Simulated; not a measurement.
# PbO2: the effect of functional

The system is PbO2.

```
Pb O
1.0
     0.00000    2.68386    2.68386
     2.68386    0.00000    2.68386
     2.68386    2.68386    0.00000
Pb O
1 2
Direct
  0.00000 0.00000 0.00000
  0.75000 0.75000 0.75000
  0.25000 0.25000 0.25000
```

The cell comes from a database or a generator and needn't be the stable form of this composition.

The cell isn't the ideal one: volume scaled by 0.98.

Alike in all runs:

```yaml
Program: an electronic-structure code
Task: single point
Potentials_or_basis: all-electron LAPW, scalar-relativistic
Cutoff: 295 eV (chosen from the basis error)
Basis_error_allowed: 0.002 eV/atom
k_mesh: 9 × 9 × 9
Occupations: fermi-dirac, width 0.05 eV
Spin: no spin polarisation
```

```tsv
functional	pressure (GPa)
LDA	-7.5
PBEsol	-3.0
r2SCAN	?
```

Task: What does the run with functional r2SCAN give?

Result: Pressure -4.0 GPa.

Runs at the PBE level aren't shown here.

Time and hardware: 3 timed runs behind this (inputs of 3 atoms) took 7.2 to 8.8 s of wall time each, on 2 threads of Intel Xeon Platinum 8259CL (Skylake/Cascade Lake). The hosts were shared with other jobs. The program was a development build.
